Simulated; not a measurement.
This script for a convergence test of the plane-wave cutoff of MgAl₂C₂, space group P-3m1 with the program's Python interface holds a mistake.

Script `mgal2c2.py`:
```python
"""Convergence of MgAl2C2 with the plane-wave cutoff."""

import logging
import sys

import dft
from tabulate import tabulate

logging.basicConfig(stream=sys.stdout, format="%(levelname)s:%(name)s:%(message)s")
log = logging.getLogger("mgal2c2")
log.setLevel(logging.INFO)

FUNCTIONAL = "pbesol"
SMEARING = "fixed"

crystal = (
    dft.Lattice.from_parameters(3.377, 3.377, 5.817, alpha=90, beta=90, gamma=120)
    .space_group(164)
    .atom("Mg", (0.0, 0.0, 0.0))
    .atom("Al", (1 / 3, 2 / 3, 0.3773))
    .atom("C", (1 / 3, 2 / 3, 0.7346))
)

job = (
    crystal.calculation()
    .functional(FUNCTIONAL)
    .occupations(SMEARING)
    .band_table()
)

rows = []
for value in [250, 300, 350, 400]:
    report = job.basis(value).run().report
    rows.append((value, report["free_energy_ev"] / len(report["lattice"]["sites"]), report["n_iterations"], report["gap_by_band_count_ev"], report["n_pw"]))

print(tabulate(rows, headers=["cutoff (eV)", "F/atom (eV)", "iterations", "gap by band count (eV)", "plane waves"], floatfmt=".4f", tablefmt="grid"))

# differences from the last row
for row in rows[:-1]:
    shift = 1000 * (row[1] - rows[-1][1])
    log.info(f"{row[0]}: {shift:+.2f} meV/atom" + ("  (within 2 meV)" if abs(shift) < 2 else ""))
```

`python mgal2c2.py` gives:
```text
Traceback (most recent call last):
  File "mgal2c2.py", line 33, in <module>
    report = job.basis(value).run().report
             ~~~~~~~~~~~~~~~~~~~~^^
  ...
dft.errors.InputError: no k-points: add .kpoints(mesh), or .kpoints with spacing=, density= or length=, or points= for k-points listed one by one  [kpoints.mp_grid]
```
(Library frames cut from the traceback.)

Find the fault and give the corrected script.

The fault: the k-points aren't stated. The change:

```diff
--- before
+++ after
@@ -13,2 +13,3 @@
 FUNCTIONAL = "pbesol"
+MESH = (6, 6, 4)
 SMEARING = "fixed"
@@ -26,2 +27,3 @@
     .functional(FUNCTIONAL)
+    .kpoints(*MESH, center="gamma")
     .occupations(SMEARING)
```

After the fix:

```console
$ python mgal2c2.py
DeckWarning: basis.ecutwfc = 250 eV is below the records' recommended 420 eV, and the density's cutoff is lower with it unless basis.ecutrho_ratio is high enough to keep the records' density cutoff: compare with a run at a higher cutoff
DeckWarning: basis.ecutwfc = 300 eV is below the records' recommended 420 eV, and the density's cutoff is lower with it unless basis.ecutrho_ratio is high enough to keep the records' density cutoff: compare with a run at a higher cutoff
DeckWarning: basis.ecutwfc = 350 eV is below the records' recommended 420 eV, and the density's cutoff is lower with it unless basis.ecutrho_ratio is high enough to keep the records' density cutoff: compare with a run at a higher cutoff
DeckWarning: basis.ecutwfc = 400 eV is below the records' recommended 420 eV, and the density's cutoff is lower with it unless basis.ecutrho_ratio is high enough to keep the records' density cutoff: compare with a run at a higher cutoff
+---------------+---------------+--------------+--------------------------+---------------+
|   cutoff (eV) |   F/atom (eV) |   iterations |   gap by band count (eV) |   plane waves |
+===============+===============+==============+==========================+===============+
|           250 |     -690.6256 |            7 |                   1.5690 |           537 |
+---------------+---------------+--------------+--------------------------+---------------+
|           300 |     -690.8067 |            7 |                   1.5834 |           701 |
+---------------+---------------+--------------+--------------------------+---------------+
|           350 |     -690.8643 |            6 |                   1.5795 |           845 |
+---------------+---------------+--------------+--------------------------+---------------+
|           400 |     -690.8801 |            6 |                   1.5835 |          1051 |
+---------------+---------------+--------------+--------------------------+---------------+
INFO:mgal2c2:250: +254.47 meV/atom
INFO:mgal2c2:300: +73.35 meV/atom
INFO:mgal2c2:350: +15.71 meV/atom
```
(Warnings from the package without file and line.)

What to keep in mind:
- Semilocal gaps usually lie well under measured ones.
- The starting cell is as deposited in a crystallographic database; the results hold for this polymorph, which needn't be the stable one.
- Levels are Kohn-Sham eigenvalues on this mesh.
- Shifts are counted from the last row, which is itself no proven limit.
- It ran for 1.7 s on 1 thread of AMD EPYC 9R45 96-Core Processor (Zen 5) (shared host), peak memory 0.38 GiB.
